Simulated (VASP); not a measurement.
# Re (P2_1/m) in VASP: electric field gradients with PBE

Aim: the electric field gradients of Re with PBE.

Program: VASP 6.6.1. These are calculated values, not measurements. Logs are shortened: lines on timing, memory, paths and dates and some standing lists are left out, and cuts for length are marked.

## 1. The cell of the first run

The structure is monoclinic, space group P2_1/m (No. 11). The conventional cell has a = 2.603 Å, b = 4.162 Å, c = 2.603 Å, α = 90.00°, β = 120.00°, γ = 90.00°. Re (site symmetry m) has 12 Re at 2.52 to 2.60 Å as nearest neighbours.

## 2. Electric field gradients, PBE (atom 2 (Re) moved by [0.056569, 0.056569, 0.0] A, PAW files)

The input, INCAR:

```
PREC = Accurate ; ENCUT = 520
EDIFF = 1E-8 ; ISMEAR = -1
SIGMA = 0.05 ; LREAL = F
LASPH = T ; NELM = 100
ALGO = Fast ; ISIF = 2
LWAVE = F ; LCHARG = F
GGA = PE ; LEFG = T
NBANDS = 14
```

The input, KPOINTS:

```
Automatic mesh
0
Gamma
  14 14 8
```

The input, POSCAR:

```
Re
1.0
    2.6029010724      0.0000000000      0.0000000000
   -1.3014505362      2.2541784522      0.0000000000
    0.0000000000      0.0000000000      4.1620000000
Re
2
Direct
    0.3333333333      0.6666666667      0.2500000000
    0.7009473116      0.3584285071      0.7500000000
```

Potentials or basis: VASP PAW PBE potentials, release 64 (Re).

Launch:

```bash
$ cat potpaw_PBE.64/Re/POTCAR > POTCAR
$ mpirun -np 1 vasp_std > vasp.out
```

OUTCAR:

```text
PREC = Accurate
   ENCUT = 520
   EDIFF = 1E-8
   ISMEAR = -1
   LREAL = F
   LASPH = T
   NELM = 100
   ISIF = 2
   GGA = PE

 ion  position               nearest neighbor table
   1  0.333  0.667  0.250-   2 2.52   2 2.52   2 2.58   2 2.58   2 2.60   2 2.60
   2  0.701  0.358  0.750-   1 2.52   1 2.52   1 2.58   1 2.58   1 2.60   1 2.60

  LATTYP: Found a hexagonal cell.
 ALAT       =     2.6029010724
 C/A-ratio  =     1.5989850879

  Lattice vectors:

 A1 = (   2.6029010724,   0.0000000000,   0.0000000000)
 A2 = (  -1.3014505362,   2.2541784522,   0.0000000000)
 A3 = (   0.0000000000,   0.0000000000,   4.1620000000)

Analysis of symmetry for initial positions (statically):
=====================================================================
 Subroutine PRICEL returns:
 Original cell was already a primitive cell.

 Routine SETGRP: Setting up the symmetry group for a
 hexagonal supercell.

 Subroutine GETGRP returns: Found  4 space group operations
 (whereof  1 operations were pure point group operations)
 out of a pool of 24 trial point group operations.

The static configuration has the point symmetry C_1 .
 The point group associated with its full space group is C_2h.

Analysis of symmetry for dynamics (positions and initial velocities):
=====================================================================
 Subroutine PRICEL returns:
 Original cell was already a primitive cell.

 Routine SETGRP: Setting up the symmetry group for a
 hexagonal supercell.

 Subroutine GETGRP returns: Found  4 space group operations
 (whereof  1 operations were pure point group operations)
 out of a pool of 24 trial point group operations.

The dynamic configuration has the point symmetry C_1 .
 The point group associated with its full space group is C_2h.

 Subroutine INISYM returns: Found  4 space group operations
 (whereof  1 operations are pure point group operations),
 and found     1 'primitive' translations

----------------------------------------------------------------------------------------

                                     Primitive cell

  volume of cell :      24.4201

  direct lattice vectors                    reciprocal lattice vectors
     2.602901072  0.000000000  0.000000000     0.384186710  0.221810301  0.000000000
[... 138 lines left out ...]
 cond. band min:      10.3854600355   @ k =   0.0000   0.1429   0.1250
 fundamental gap:      0.0095730733
 Fermi energy:        10.3837369695

 k-point     1 :       0.0000    0.0000    0.0000
  band No.  band energies     occupation
      1      -0.7564      2.00000
      2       2.2515      2.00000
      3       8.0984      2.00000
      4       8.2812      2.00000
      5       8.2858      2.00000
      6       9.2235      2.00000
      7       9.5624      2.00000
      8      10.0854      1.99489
      9      10.8147      0.00036
     10      11.7526      0.00000
     11      14.1325      0.00000
     12      15.1390      0.00000
     13      23.1157      0.00000
     14      24.6241      0.00000
[... 377 lines left out ...]
      1       0.0027      2.00000
      2       2.9168      2.00000
      3       7.0883      2.00000
      4       8.6700      2.00000
      5       8.7384      2.00000
      6       8.9126      2.00000
      7       9.3325      2.00000
      8       9.8741      1.99993
      9      10.1852      1.96295
     10      10.5723      0.04500
     11      15.5028      0.00000
     12      17.0848      0.00000
     13      23.2892      0.00000
     14      26.3950      0.00000

 [... further k-points ...]

------------------------ aborting loop because EDIFF is reached ----------------------------------------

  FORCE on cell =-STRESS in cart. coord.  units (eV):
  Direction    XX          YY          ZZ          XY          YZ          ZX
  --------------------------------------------------------------------------------------
  -------------------------------------------------------------------------------------
  Total       17.9922245     16.8477927     18.7393256      0.5012825      0.0000000      0.0000000
  in kB     1180.4494986   1105.3646206   1229.4659555     32.8885807      0.0000000      0.0000000
  external PRESSURE =    1171.7600249 kB  Pullay stress =       0.0000000 kB

 VOLUME and BASIS-vectors are now :
 -----------------------------------------------------------------------------
  energy-cutoff  :      520.00
  volume of cell :       24.42
      direct lattice vectors                 reciprocal lattice vectors
     2.602901072  0.000000000  0.000000000     0.384186710  0.221810301  0.000000000
    -1.301450536  2.254178452  0.000000000     0.000000000  0.443620601  0.000000000
     0.000000000  0.000000000  4.162000000     0.000000000  0.000000000  0.240269101

 POSITION                                       TOTAL-FORCE (eV/Angst)
 -----------------------------------------------------------------------------------
     -0.00000      1.50279      1.04050         0.480092      0.427163      0.000000
      1.35802      0.80796      3.12150        -0.480092     -0.427163      0.000000
 -----------------------------------------------------------------------------------
    total drift:                               -0.000001      0.000001      0.000000

  FREE ENERGIE OF THE ION-ELECTRON SYSTEM (eV)
  ---------------------------------------------------
  free  energy   TOTEN  =       -23.1662395185 eV

  energy  without entropy=      -23.1555701921  energy(sigma->0) =      -23.16090486

 Electric field gradients (V/A^2)
---------------------------------------------------------------------
 ion       V_xx      V_yy      V_zz      V_xy      V_xz      V_yz
---------------------------------------------------------------------
   1      10.399    93.255  -103.653   -37.653     0.000     0.000
   2      10.399    93.254  -103.653   -37.654     0.000    -0.000
---------------------------------------------------------------------

 Electric field gradients after diagonalization (V/A^2)
 (convention: |V_zz| > |V_xx| > |V_yy|)
----------------------------------------------------------------------
 ion       V_xx      V_yy      V_zz     asymmetry (V_yy - V_xx)/ V_zz
----------------------------------------------------------------------
   1    -103.653    -4.156   107.809       0.923
   2    -103.653    -4.156   107.809       0.923
----------------------------------------------------------------------

           NMR quadrupolar parameters

 Cq : quadrupolar parameter    Cq=e*Q*V_zz/h
 eta: asymmetry parameters     (V_yy - V_xx)/ V_zz
 Q  : nuclear electric quadrupole moment in mb (millibarn)
----------------------------------------------------------------------
 ion       Cq(MHz)       eta       Q (mb)
----------------------------------------------------------------------
   1       0.261       0.923       1.000
   2       0.261       0.923       1.000
----------------------------------------------------------------------
```

OSZICAR:

```text
N       E                     dE             d eps       ncg     rms          rms(c)
DAV:   1     0.234605278777E+02    0.23461E+02   -0.70370E+03 27984   0.132E+03
DAV:   2    -0.233841234758E+02   -0.46845E+02   -0.41806E+02 22990   0.311E+02
DAV:   3    -0.242894206329E+02   -0.90530E+00   -0.89178E+00 21034   0.411E+01
[... 13 lines left out ...]
RMM:  17    -0.231662395044E+02    0.18025E-06   -0.27019E-08 12679   0.375E-03    0.682E-04
RMM:  18    -0.231662394631E+02    0.41338E-07    0.71202E-10 11959   0.498E-03    0.539E-03
RMM:  19    -0.231662395074E+02   -0.44326E-07   -0.45611E-09 11694   0.807E-03    0.183E-03
RMM:  20    -0.231662394817E+02    0.25690E-07   -0.19807E-08 12449   0.723E-03    0.143E-03
RMM:  21    -0.231662395087E+02   -0.26986E-07   -0.55502E-09 10384   0.357E-03    0.437E-04
RMM:  22    -0.231662395185E+02   -0.98366E-08    0.43531E-10  9724   0.387E-03
   1 F= -.23166240E+02 E0= -.23160905E+02  d E =-.106693E-01
```

Run time: 1.7 min. Hardware: 1 thread of Intel Xeon 6975P-C (Granite Rapids), shared host; peak memory 0.27 GiB.

What came out:

```yaml
Free_energy: -23.1662 eV
Pressure: 117.2 GPa
Largest_force: 0.643 eV/Å
Band_gap_on_the_k_mesh: none (metal or under the smearing width)
```

Forces in eV/Å, atoms in the order of the input:
```
Re   0.480  0.427  0.000
Re  -0.480 -0.427  0.000
```

Electric field gradients, principal values (V/Å²):
```
atom     Vxx       Vyy      Vzz
1 Re  -4.156  -103.653  107.809
2 Re  -4.156  -103.653  107.809
```

Caveat: the pressure on the cell as given is tens of GPa. Spin-orbit coupling is left out, which matters for the levels of Re.
